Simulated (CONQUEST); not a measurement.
CdS under changes of volume

One of the cells (20.871 Å³/atom); the others are scaled copies at fixed shape and fractional positions:

```
Cd S
1.0
     3.89368    0.00000    0.00000
     0.00000    3.89368    0.00000
     0.00000    0.00000    5.50649
Cd S
2 2
Direct
  0.00000 0.00000 0.00000
  0.50000 0.50000 0.50000
  0.00000 0.00000 0.50000
  0.50000 0.50000 0.00000
```

Measurements of this composition are mostly on another form, of space group No. 186.

| Property | Result |
| --- | --- |
| Program | CONQUEST 1.3 |
| Functional | PBE |
| Potentials or basis | PseudoDojo NC PBE, DZP, grid of 40 × 40 × 60 points |
| k mesh | 7 × 7 × 5 |
| Occupations | fermi-dirac, width 0.05 eV |
| Spin | no spin polarisation |

```tsv
volume (Å³/atom)	energy over the lowest point (meV/atom)	pressure (GPa)	gap on the mesh (eV)
19.618	?	?	?
20.036	10.62	3.5	0.24
20.453	3.50	2.1	0.24
20.871	0.00	0.6	0.24
21.288	0.39	-1.0	0.23
21.705	4.94	-2.3	0.23
22.123	12.42	-3.2	0.22
```

Problem. What does the run at 19.618 Å³/atom give?

Solution. Energy over the lowest point 22.31 meV/atom; pressure 5.7 GPa; gap on the mesh 0.24 eV.

Worked out: A Birch-Murnaghan fit of order 3 (a polynomial in V^(-2/3)) to the other rows has its minimum at 21.02 Å³/atom with B0 = V·E''(V) = 73 GPa (rough, since the energies scatter). It gives 22.05 meV/atom at 19.618 Å³/atom, against the run's 22.31, and -dE/dV = 5.2 GPa, against 5.7. A straight line through the other rows of the gap, of slope -0.201 eV per unit of ln V, extrapolates to 0.25 eV, against the run's 0.24.

Energies are extrapolated to zero smearing.

Caveats: an odd mesh through Γ misses points on the zone boundary, where band edges often lie; the basis of atomic orbitals isn't converged, which shifts pressures, moduli and gaps; the run breaks the cell's symmetry a little (some runs). Spin-orbit coupling on Cd is left out.

Time and hardware: 7 timed runs behind this (PBE equation of state) took 39 to 46 s of wall time each (median 40 s), on one thread of Intel Xeon Platinum 8375C (Ice Lake). Launch command: `Conquest`. The hosts were shared with other jobs.
